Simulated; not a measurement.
# Si: the effect of functional

The system is Si.

```
CELL_PARAMETERS angstrom
-2.38708 2.38708 1.33807
2.38708 -2.38708 1.33807
2.38708 2.38708 -1.33807
ATOMIC_POSITIONS crystal
Si 0.50000 0.50000 0.00000
Si 0.25000 0.75000 0.50000
```

This isn't the form of Si at room conditions, which is diamond.

The cell isn't the ideal one: volume scaled by 1.02.

Alike in all runs:

* Program: an electronic-structure code
* Task: single point
* Potentials or basis: all-electron LAPW, scalar-relativistic
* Basis error allowed: 0.001 eV/atom
* k mesh: 11 × 11 × 11
* Occupations: fermi-dirac, width 0.05 eV
* Spin: no spin polarisation

| functional | cutoff | pressure (GPa) |
| --- | --- | --- |
| LDA | 187 eV (chosen from the basis error) | -3.0 |
| PBEsol | 186 eV (chosen from the basis error) | -1.6 |
| r2SCAN | 186 eV (chosen from the basis error) | ? |

Q: What does the run with functional r2SCAN give?

A: Pressure 0.1 GPa.

Time and hardware: 3 timed runs behind this (inputs of 2 atoms) took 6.6 to 8.2 s of wall time each, on one thread of AMD EPYC 7R43 (Zen 3). The hosts were shared, so the times are rough. The program was a development build.
